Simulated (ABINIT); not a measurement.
The system is ScAs.

```
CELL_PARAMETERS angstrom
0.00000 2.73200 2.73200
2.73200 0.00000 2.73200
2.73200 2.73200 0.00000
ATOMIC_POSITIONS crystal
As 0.50000 0.50000 0.50000
Sc 0.00000 0.00000 0.00000
```

Base run:

| Property | Result |
| --- | --- |
| Program | ABINIT 10.8.3 (patched build) |
| Functional | LDA |
| Potentials or basis | JTH PAW LDA v2.0 sp |
| Cutoff | 408 eV |
| k mesh | 8 × 8 × 8 |
| Occupations | fermi-dirac, width 0.05 eV |
| Spin | no spin polarisation |

Its results: band gap on the k mesh none (metal or under the smearing width); pressure -5.2 GPa.

Task: After a change of settings the same cell gave: band gap on the k mesh none (metal or under the smearing width); pressure -2.6 GPa. Which change was it?
A. potentials or basis from JTH PAW LDA v2.0 sp to JTH PAW LDA v2.0; k mesh from 8 × 8 × 8 to 3 × 3 × 3; valence electrons from 16 to 26
B. functional from LDA to AM05; potentials or basis from JTH PAW LDA v2.0 sp to JTH PAW PBE v2.0; valence electrons from 16 to 26
C. functional from LDA to PBE; potentials or basis from JTH PAW LDA v2.0 sp to PseudoDojo NC SR PBE v0.4.1 standard; cutoff from 408 eV to 1143 eV; valence electrons from 16 to 26
D. functional from LDA to LDA-PZ; potentials or basis from JTH PAW LDA v2.0 sp to JTH PAW LDA v2.0; valence electrons from 16 to 26

Result: B.

Caveats: this set keeps more shells in the core, which shifts pressures and gaps (some runs); the PAW data sets were made with another functional, which shifts forces and pressure a little (some runs).

Wall-clock times with 2 atoms in the input: LDA single point (2 runs), 3.5 to 26 s each; LDA band structure, 46 s; LDA-PZ band structure, 80 s; AM05 band structure, 87 s; PBE band structure, 4.6 min; LDA band structure with spin-orbit coupling, 6.7 min. They ran on one thread of Arm Neoverse V1. Launch command: `abinit run.abi > log 2>&1`. Each time covers all that its run computed. The hosts were shared with other jobs.
